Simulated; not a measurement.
A plane-wave DFT run (scalar-relativistic PAW potentials unless the input names others): input and command.

```yaml
crystal:
  lattice:
    - [9.0, 0.0, 0.0]
    - [0.0, 9.3, 0.0]
    - [0.0, 0.0, 3.8732336776]
  atoms:
    - { symbol: Cd, position: [0.5, 0.5, -0.017499906], spin: 0.5 }
    - { symbol: O, position: [0.5, 0.5, 0.482499906], spin: 0.5 }
basis:
  ecutwfc: 420
kpoints:
  mp_grid: { grid: [1, 1, 15] }
hamiltonian:
  xc: pbe
  pseudopotentials: { kind: nc }
scf:
  occupations: { method: gaussian, width: 0.05 }
  max_iter: 80
output:
  forces: true
  eigenvalues: true
  stress: true
magnetization:
  spin_polarized: true
  spin_orbit: true
```

```bash
dft run input.yaml --threads 2 --pin off --max-ram 5120MiB --backend cpu --events-out ev --progress --plain --runs-dir out
```

Task: Will this input run?

Result: The program refuses it, because of spin-orbit coupling on scalar files and without noncollinear: true (magnetization: {"spin_polarized": true} → {"spin_polarized": true, "spin_orbit": true}; hamiltonian.pseudopotentials: not typed → {"kind": "nc"}). With the sound run's settings it is accepted.

Abridged log:
```
Error: 2 input errors — fix all and re-run
  1. inconsistent input (magnetization.spin_orbit, magnetization.noncollinear): true requires noncollinear: true — spin–orbit coupling acts on 2-spinor wavefunctions; set both flags
  2. inconsistent input (magnetization.spin_orbit, hamiltonian.pseudopotentials.kind): true requires a fully-relativistic hamiltonian.pseudopotentials.kind (nc_fr or paw_fr), or kind: all_electron without datasets and paw, which then solves Dirac's equation on LAPW. paw_fr resolves this project's PAW files (source: dft) by j as it reads them
```